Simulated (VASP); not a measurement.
# Settings for HgS: band structure

HgS, P3_221 (no. 154), 6 atoms in the cell. SCAN; PAW potentials Hg, S (PBE set). VASP 6.6.1.

Wanted: band energies at the path's corners within 0.006 eV; smallest gap over path and mesh within 0.003 eV.

What the run is for: bands; Route: KPOINTS_OPT.

Caution: the series after EDIFF ran at its loose choice, so their scatter is partly unfinished convergence.

Band energies at the path's corners: the two highest filled and two next bands alone, counted from the valence top.

POSCAR:
```
HgS
1.0
    4.1450000000      0.0000000000      0.0000000000
   -2.0725000000      3.5896752987      0.0000000000
    0.0000000000      0.0000000000      9.4960000000
Hg S
3 3
Direct
    0.2802000000      0.2802000000      0.0000000000
    0.0000000000      0.7198000000      0.3333333333
    0.7198000000      0.0000000000      0.6666666667
    0.5111000000      0.5111000000      0.5000000000
    0.0000000000      0.4889000000      0.8333333333
    0.4889000000      0.0000000000      0.1666666667
```

The series start from Plane-wave cutoff (eV): 300; k-point mesh: 5 × 5 × 2; Electronic threshold (eV): 1e-6; Precision mode (PREC): Accurate; Bands in all (NBANDS): 43; Aspherical gradient terms in the spheres (LASPH): yes. Each series keeps the choices made before it, and each single choice may use up half of a tolerance.

## Plane-wave cutoff (eV)

| Plane-wave cutoff (eV) | Band energies at the path's corners, largest deviation (eV) | Smallest gap over path and mesh (eV) | Time (s) |
|---|---|---|---|
| 210 | 0.0157 | 1.6288 | 164 |
| 260 | 0.0051 | 1.6342 | 207 |
| 300 | 0.0028 | 1.6356 | 229 |
| 340 | 0.0024 | 1.6351 | 344 |
| 420 | 0.0020 | 1.6349 | 429 |
| 520 (reference) | 0.0000 | 1.6362 | 503 |

Chosen: 300, the loosest value from which every tighter one stays within half of the tolerance.

## k-point mesh

| k-point mesh | Band energies at the path's corners, largest deviation (eV) | Smallest gap over path and mesh (eV) | Time (s) |
|---|---|---|---|
| 2 × 2 × 1 | 0.0786 | 1.5889 | 169 |
| 3 × 3 × 1 | 0.0212 | 1.6217 | 241 |
| 3 × 3 × 2 | 0.0122 | 1.6273 | 232 |
| 4 × 4 × 2 | 0.0032 | 1.6339 | 238 |
| 5 × 5 × 2 | 0.0009 | 1.6356 | 229 |
| 6 × 6 × 3 | 0.0001 | 1.6361 | 249 |
| 8 × 8 × 3 (reference) | 0.0000 | 1.6362 | 277 |

Chosen: 5 × 5 × 2.

## Electronic threshold (eV)

| Electronic threshold (eV) | Band energies at the path's corners, largest deviation (eV) | Smallest gap over path and mesh (eV) |
|---|---|---|
| 0.001 | 0.0010 | 1.6356 |
| 0.0001 | 0.0006 | 1.6351 |
| 1e-5 | 0.0001 | 1.6357 |
| 1e-6 | 0.0001 | 1.6357 |
| 1e-7 (reference) | 0.0000 | 1.6357 |

Chosen: 0.001.

## Precision mode (PREC)

| Precision mode (PREC) | Band energies at the path's corners, largest deviation (eV) | Smallest gap over path and mesh (eV) |
|---|---|---|
| SingleN | 0.0212 | 1.6242 |
| Normal | 0.0033 | 1.6360 |
| Accurate (reference) | 0.0000 | 1.6356 |

Chosen: Accurate; the one before it in the list is off by more than half of the tolerance.

## Bands in all (NBANDS)

| Bands in all (NBANDS) | Band energies at the path's corners, largest deviation (eV) | Smallest gap over path and mesh (eV) |
|---|---|---|
| 29 | 0.0401 | 1.6346 |
| 30 | 0.0033 | 1.6346 |
| 31 | 0.0033 | 1.6347 |
| 33 | 0.0029 | 1.6348 |
| 43 | 0.0009 | 1.6356 |
| 53 (reference) | 0.0000 | 1.6357 |

Chosen: 33.

All of these runs have EDIFF = 0.001, as chosen above, so part of the differences may be unfinished self-consistency or another electronic state.

## Aspherical gradient terms in the spheres (LASPH)

| Aspherical gradient terms in the spheres (LASPH) | Band energies at the path's corners, largest deviation (eV) | Smallest gap over path and mesh (eV) | Time (s) |
|---|---|---|---|
| yes | 0.0000 | 1.6348 | 75 |
| no | 0.0409 | 1.6753 | 63 |

Chosen: yes; no other choice that stays within half of the tolerance saves 30 % of the time.

## All choices together

| Input | Band energies at the path's corners, largest deviation (eV) | Smallest gap over path and mesh (eV) | Time (s) |
|---|---|---|---|
| the program's defaults (naive) | 0.0331 | 1.6696 | 54 |
| chosen settings | 0.0048 | 1.6348 | 75 |
| reference settings throughout | 0.0000 | 1.6368 | 1779 |

The tolerance is met.

## The input

INCAR:
```
SYSTEM = HgS
METAGGA = SCAN ; ISMEAR = 0
SIGMA = 0.03 ; LWAVE = .FALSE.
LCHARG = .FALSE. ; NBANDS = 33
PREC = Accurate ; LASPH = .TRUE.
LREAL = .FALSE. ; ALGO = Normal
EDIFF = 0.001 ; NELM = 120
GGA_COMPAT = .FALSE. ; ENCUT = 300
EFERMI = MIDGAP ; LMIXTAU = .TRUE.
KPAR = 2
```

KPOINTS:
```
Automatic mesh
0
Gamma
  5 5 2
  0 0 0
```

KPOINTS_OPT:
```
path GMKGALHA,LM,KH
5
line-mode
reciprocal
 0.0000000000  0.0000000000  0.0000000000  G
 0.5000000000  0.0000000000  0.0000000000  M

 0.5000000000  0.0000000000  0.0000000000  M
 0.3333333333  0.3333333333  0.0000000000  K

 0.3333333333  0.3333333333  0.0000000000  K
 0.0000000000  0.0000000000  0.0000000000  G

 0.0000000000  0.0000000000  0.0000000000  G
 0.0000000000  0.0000000000  0.5000000000  A

 0.0000000000  0.0000000000  0.5000000000  A
 0.5000000000  0.0000000000  0.5000000000  L

 0.5000000000  0.0000000000  0.5000000000  L
 0.3333333333  0.3333333333  0.5000000000  H

 0.3333333333  0.3333333333  0.5000000000  H
 0.0000000000  0.0000000000  0.5000000000  A

 0.5000000000  0.0000000000  0.5000000000  L
 0.5000000000  0.0000000000  0.0000000000  M

 0.3333333333  0.3333333333  0.0000000000  K
 0.3333333333  0.3333333333  0.5000000000  H
```

Commands:
```
cat potpaw_PBE.64/Hg/POTCAR potpaw_PBE.64/S/POTCAR > POTCAR
mpirun -np 2 vasp_std > vasp.out
```

Limits: SCAN gaps are mostly well below measured ones; spin-orbit coupling is off, though it shifts bands of the heavy elements by a tenth of an eV or more; 5 points a segment give these numbers, but are too few to draw the bands.

The chosen input took VASP 6.6.1 75 s on 2 cores (Intel Xeon Platinum 8259CL @ 2.50GHz (Skylake/Cascade Lake)), a shared host.

## An input that fails: mixing far too strong

VASP's message: ERROR FEXCP: supplied Exchange-correletion table is too small, maximal index : 5946.

Changes against the starting input:
```
- NELM = 120
+ NELM = 61
+ IMIX = 1
+ AMIX = 2.5
+ BMIX = 0.0001
```
